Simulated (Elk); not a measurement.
An Elk run on LaS with settings drawn from a wide range, so not all are converged; totals and levels move with the basis, and no second program has checked them. All numbers below come from DFT, Wu-Cohen GGA, all-electron APW+lo, Dirac cores, scalar-relativistic bands with second-variational spin-orbit coupling (Elk 11.2.3 with local patches). Elk's input is in atomic units.

Command: `OMP_NUM_THREADS=1 elk`

```
tasks
  0
  110
  115

xctype
  26

rgkmax
  6.5

gmaxvr
  14

lmaxapw
  8

lmaxo
  5

lmaxi
  4

nrmtscf
  2

nempty
  8

epspot
  1e-07

epsengy
  0.0001

maxscl
  100

swidth
  0.001

stype
  3

lradstp
  4

mixtype
  3

hmaxvr
  4

tforce
  .true.

autolinengy
  .true.

spinorb
  .true.

sppath
  './'

avec
  0.00000000000 5.55881389106 5.55881389106
  5.55881389106 0.00000000000 5.55881389106
  5.55881389106 5.55881389106 0.00000000000

atoms
  2
  'La.in'
  1
  0.000000000000 0.000000000000 0.000000000000   0.000 0.000 0.000
  'S.in'
  1
  0.500000000000 0.500000000000 0.500000000000   0.000 0.000 0.000

ngridk
  5 5 5
```

Muffin-tin radii in the species files: S 2.20, La 2.80 bohr.

Structure from Materials Project entry mp-2350 (possibly hypothetical), not relaxed further.

Task: What does the run give?

Result: It refused before any iteration.
```
Error(init0): requested spin-polarised run with spin-unpolarised
 exchange-correlation functional
```

The Elk run behind this (2 atoms in its input) lasted 0.01 s of wall time on one thread (processor not recorded).
